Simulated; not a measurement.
**A run on TaO$_{2}$ that went wrong**

Someone meant to compute TaO$_{2}$ with PBEsol, plane waves and PAW and wrote this input.

```yaml
crystal:
  lattice:
    - [5.007146, 0.0, 0.0]
    - [0.0, 5.007146, 0.0]
    - [0.0, 0.0, 2.876101]
  atoms:
    - { symbol: Ta, position: [0.0, 0.0, 0.5] }
    - { symbol: Ta, position: [0.5, 0.5, 0.0] }
    - { symbol: O, position: [0.714724, 0.285276, 0.5] }
    - { symbol: O, position: [0.285276, 0.714724, 0.5] }
    - { symbol: O, position: [0.214724, 0.214724, 0.0] }
    - { symbol: O, position: [0.785276, 0.785276, 0.0] }
basis:
  ecutwfc: 420
kpoints:
  mp_grid: { grid: [1, 1, 1] }
hamiltonian:
  xc: pbesol
scf:
  occupations: { method: gaussian, width: 0.1 }
output:
  forces: true
  stress: true
  eigenvalues: true
```

Command:

```bash
dft run input.yaml --threads 1 --pin off --max-ram 2560MiB --backend cpu --events-out ev --progress --plain --runs-dir out
```

Output, shortened (HF is the Harris–Foulkes energy, dr2 the density residual in eV):

```text
Pseudopotential: Ta, paw, valence charge 13, recommended cutoff 420 eV (normal)
Pseudopotential: O, paw, valence charge 6, recommended cutoff 420 eV (normal)
Crystal: 6 atoms, lattice volume = 72.108 Å³
Basis set: ecut = 420 eV, 1413 PW (Γ), exchange–correlation on 72×72×40 points (8 copies of the dense FFT grid, shifted against one another)
Bands: 31, of which v1, the nominal top of the filled ones, is band 25 counted from 1 (24 counted from 0)
Symmetry: 16 space group operations
Space group: P42/mnm (ITA 136), of the structure as read, at distance tolerance 4.2e-5 Å
k-points: 1
PAW frozen core: Ta, regenerated for the run's functional, and the local potential with it (the file was generated under x = pbe(κ = 0.804, μ = 0.2195), c = pbe(β = 0.0667))
PAW frozen core: O, regenerated for the run's functional, and the local potential with it (the file was generated under x = pbe(κ = 0.804, μ = 0.2195), c = pbe(β = 0.0667))
Initial density: superposition of atomic densities, corrected by the library's trained network
SCF iter   1: HF=-21855.608815 eV  Δρ=5.38e-2  dr2=1.67e0
SCF iter   2: HF=-21855.858398 eV  Δρ=9.46e-2  dr2=5.62e0  recentre
SCF iter   3: HF=-21855.143752 eV  Δρ=1.90e-2  dr2=2.03e-1
SCF iter   4: HF=-21855.108296 eV  Δρ=5.14e-3  dr2=7.63e-3
automatic band count: iteration 4 solves 30 bands in place of 31: the levels show a gap, and the empty bands left out lie too high to hold charge; the band table lists the bands solved (type scf.n_extra_bands for more)
   ...
SCF iter   8: HF=-21855.112987 eV  Δρ=4.74e-5  dr2=1.18e-6
SCF iter   9: HF=-21855.112987 eV  Δρ=1.68e-5  dr2=1.88e-7
SCF iter  10: F=-21855.112987 eV  HF=-21855.112987 eV  Δρ=3.02e-6  dr2=2.98e-9
SCF 1 converged in 10 iterations: F = -21855.112987 eV  dr2 = 2.98e-9
SCF converged after 10 iterations
Free energy (F): -21855.112987 eV
E sigma→0 (E₀):  -21855.102645 eV
Entropy (-TS):   -0.020684 eV (-3.447 meV/atom)
Fermi energy:    11.673859 eV
--- Forces (eV/Å), atoms counted from 1 ---
  atom   1  Ta    -0.00000000     0.00000000     0.00000000
  atom   2  Ta    -0.00000000    -0.00000000     0.00000000
  atom   3  O     -3.02023180     3.02023180     0.00000000
  atom   4  O      3.02023180    -3.02023180     0.00000000
  atom   5  O     -3.02023180    -3.02023180     0.00000000
  atom   6  O      3.02023180     3.02023180     0.00000000
--- Stress (GPa, compression-positive) ---
       -9.221204       0.000000       0.000000
        0.000000      -9.221204       0.000000
        0.000000       0.000000      43.153030
  P = ⅓ Tr σ = 8.2369 GPa (82.369 kbar)
```

Question: The run finished without an error. What is wrong all the same?

Answer: The fault is one k-point for a metal. One point can't sample a Fermi surface. The cure is a converged mesh.

Mended input, as a difference:

```diff
 kpoints:
-  mp_grid: { grid: [1, 1, 1] }
+  mp_grid: { grid: [8, 8, 12] }
```

Result of the mended run: no gap, a pressure of -8.28 GPa. The faulty run's energy lay 1.15 eV per atom higher.

The mended run took 9.8 s on 1 thread of Oxide Virtual Turin-like Processor (Zen 5) (shared host), peak memory 0.48 GiB.